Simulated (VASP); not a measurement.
YbB6 in VASP: the effect of strain

Crystal: YbB6.

```
CELL_PARAMETERS angstrom
4.14440 0.00000 0.00000
0.00000 4.14440 0.00000
0.00000 0.00000 3.97862
ATOMIC_POSITIONS crystal
Yb 0.00000 0.00000 0.00000
B 0.50000 0.50000 0.79300
B 0.50000 0.50000 0.20700
B 0.50000 0.79300 0.50000
B 0.79300 0.50000 0.50000
B 0.50000 0.20700 0.50000
B 0.20700 0.50000 0.50000
```

The cell isn't the ideal one: strain = -0.04.

Alike in all runs:

| Quantity | Value |
| --- | --- |
| Program | VASP 6.6.1 |
| Task | relaxation of the atoms |
| Functional | PBE |
| Potentials or basis | VASP PAW PBE potentials, release 64 (Yb, B) |
| Cutoff | 520 eV |
| k mesh | 5 × 5 × 5 |
| Occupations | fermi-dirac, width 0.05 eV |
| Spin | collinear spin, ferromagnetic start |
| Starting moments | [1.0, 0.0, 0.0, 0.0, 0.0, 0.0, 0.0] μB |
| Strain kind | uniaxial_z |
| Further INCAR settings | ALGO = Normal; EDIFF = 1e-06; IBRION = 2; EDIFFG = -0.02; NSW = 40 |

Each run relaxes the cell or the atoms first.

```csv
strain,gap on the mesh (eV),pressure (GPa)
-0.04,?,?
-0.02,0.18,0.6
-0.01,0.19,-1.3
0.01,0.18,-3.3
0.02,0.17,-4.6
0.04,0.16,-7.6
```

Question: What does the run with strain -0.04 give?

Answer: gap on the mesh 0.18 eV; pressure 4.5 GPa.

Worked out: A parabola through the other rows of the gap on the mesh, of slope 0.509 eV per unit of strain there, extrapolates to 0.18 eV, against the run's 0.18. A parabola through the other rows of the pressure, of slope -112 GPa per unit of strain there, extrapolates to 2.7 GPa, against the run's 4.5.

Caveats: spin-orbit coupling is left out, which moves the levels of the heavy elements; an odd mesh through Γ misses points on the zone boundary, where band edges often lie; without U or exact exchange the f levels are misplaced, which can shift volumes.

Run times: 6 timed runs behind this (PBE relaxation; inputs of 7 atoms) took 7.1 to 16 min of wall time each (median 7.9 min), on one MPI rank of Intel Xeon Platinum 8259CL (Skylake/Cascade Lake). Launch command: `mpirun -np 1 vasp_std > vasp.out`. The hosts were shared with other jobs.
